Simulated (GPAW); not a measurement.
Runs of GPAW 26.7.0 on InAs. Symmetry: P6_3mc, No. 186, hexagonal system. Conventional cell: a = 4.311 Å, b = 4.311 Å, c = 7.089 Å, α = 90.00°, β = 90.00°, γ = 120.00°. In (site symmetry 3m) is surrounded by 4 As at 2.64 to 2.65 Å. As (site symmetry 3m) is surrounded by 4 In at 2.64 to 2.65 Å. Measurements of this composition are mostly on another form, of space group No. 216.

| task | level | potentials or basis | spin | cell | band path | band points | spin axis theta (degrees) | spin axis phi (degrees) | older calculator (legacy_gpaw) | gap on the mesh (eV) | pressure (GPa) | largest force (eV/Å) |
| --- | --- | --- | --- | --- | --- | --- | --- | --- | --- | --- | --- | --- |
| band structure | r2SCAN | GPAW PAW data sets (gpaw-data 1.2.1), pw | SOC, no magnetisation | as given | GMKGALHA,LM,KH | 80 | 0 | 0 | - | - | -0.2 | 0.01 |
| band structure | r4SCAN | GPAW PAW data sets (gpaw-data 1.2.1), pw | SOC, no magnetisation | as given | GMKGALHA,LM,KH | 80 | 0 | 0 | - | 0.05 | -0.6 | 0.03 |
| band structure | optB88-vdW | GPAW PAW data sets (gpaw-data 1.2.1), pw | SOC, no magnetisation | as given | GMKGALHA,LM,KH | 60 | 90 | 0 | yes | 0.06 | - | (b) |
| band structure | TASK | GPAW PAW data sets (gpaw-data 1.2.1), pw | SOC, no magnetisation | as given | GMKGALHA,LM,KH | 80 | 54.7 | 45 | - | 0.56 | 3.2 | 0.01 |
| band structure | SCAN | GPAW PAW data sets (gpaw-data 1.2.1), pw | SOC, no magnetisation | as given | GMKGALHA,LM,KH | 100 | 0 | 0 | - | 0.05 | -0.6 | 0.03 |
| single point | TB-mBJ | GPAW PAW data sets for LDA (gpaw-data 1.2.1), pw | off | as given | - | - | - | - | - | (a) | - | - |
| relaxation of cell and atoms | PBEsol | PAW data sets generated in the run's folder for this functional, pw | off | relaxed | - | - | - | - | - | none | -0.1 | 0.01 |

Alike in all rows: k mesh 5 × 5 × 3; cutoff (eV) 600; smearing fermi-dirac 0.05 eV.

Question: Estimate the missing entries.

Answer: (a) 0.60; (b) 0.04.

Caveats: the PAW data sets were made with another functional, which shifts forces and pressure a little (some runs); spin-orbit coupling was added after a scalar SCF, so levels and gaps hold it while energy, forces, pressure and moments don't (some runs); this program's spin-orbit splittings come out too wide for heavy elements (some runs); this crystal is a semiconductor, whose small gap the functional closes, so the metal is an error of the method (some runs); with rounded positions the older calculator's symmetry can spoil forces and stress (some runs); a model potential gives levels but no total energy (some runs); spin-orbit coupling is left out, which moves the levels of the heavy elements (some runs).

A k mesh can miss the band edges, and rows without SOC leave out spin-orbit coupling on As, In.

A gap of «none» marks a metal or a gap under the smearing width.

Runs at the PBE level aren't shown here.

Wall-clock times with 4 atoms in the input: TB-mBJ single point, 1.7 min; PBEsol cell relaxation, 2.5 min; optB88-vdW band structure, 3.6 min; r2SCAN band structure, 9.3 min; r4SCAN band structure, 15 min; TASK band structure, 17 min; SCAN band structure, 18 min. They ran on one thread of Arm Neoverse N1 or Arm Neoverse V1. This isn't a like-for-like benchmark. The hosts were shared with other jobs.
